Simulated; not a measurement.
Al2O3: the effect of functional

Al2O3:

```xyz
10
Lattice="2.3988 1.3849 4.4627 -2.3988 1.3849 4.4627 0.0000 -2.7699 4.4627" Properties=species:S:1:pos:R:3 pbc="T T T"
Al    0.0000    0.0000    9.2806
Al    0.0000    0.0000    4.1075
Al    0.0000    0.0000    6.6941
Al    0.0000    0.0000    0.0000
O    -0.6910   -1.2973    5.4640
O    -1.4690   -0.0502    7.9241
O     0.7780   -1.2471    7.9241
O    -0.7780    1.2471    5.4640
O     1.4690    0.0502    5.4640
O     0.6910    1.2973    7.9241
```

Measurements of this composition are mostly on another form, of space group No. 167.

Alike in all runs:

```yaml
Program: an electronic-structure code
Task: band structure
Potentials_or_basis: built-in PAW
k_mesh: 5 × 5 × 5
Occupations: fermi-dirac, width 0.05 eV
Spin: no spin polarisation
```

| functional | cutoff | gap on the mesh (eV) | pressure (GPa) | largest force (eV/Å) |
| --- | --- | --- | --- | --- |
| PBEsol | 420 eV (not typed: the program's choice for these potentials) | ? | ? | ? |
| RPBE | 420 eV (not typed: the program's choice for these potentials) | 6.20 | 13.0 | 0.36 |
| revPBE | 420 eV (not typed: the program's choice for these potentials) | 6.17 | 11.8 | 0.33 |
| BLYP | 420 eV (not typed: the program's choice for these potentials) | 6.30 | 11.6 | 0.23 |
| r2SCAN | 500 eV (not typed: the program's choice for these potentials) | 6.94 | 0.8 | 0.04 |

What does the run with functional PBEsol give?

gap on the mesh 5.96 eV; pressure 2.8 GPa; largest force 0.15 eV/Å.

Caveats: the PAW data sets come from PBE, with cores solved anew for the run's functional, which leaves a small shift of forces and pressure.

Wall time of the runs with 10 atoms in the input: revPBE band structure, 4.3 s; BLYP band structure, 4.4 s; RPBE band structure, 4.5 s; PBEsol band structure, 6.2 s; r2SCAN band structure, 12 s. They ran on 4 threads of Arm Neoverse V2. Launch command: `dft run input.yaml --threads 4 --pin off --max-ram 11264MiB --backend cpu --events-out ev --progress --plain --runs-dir out`. Each time covers all that its run computed. The hosts were shared, and the program was a development build.
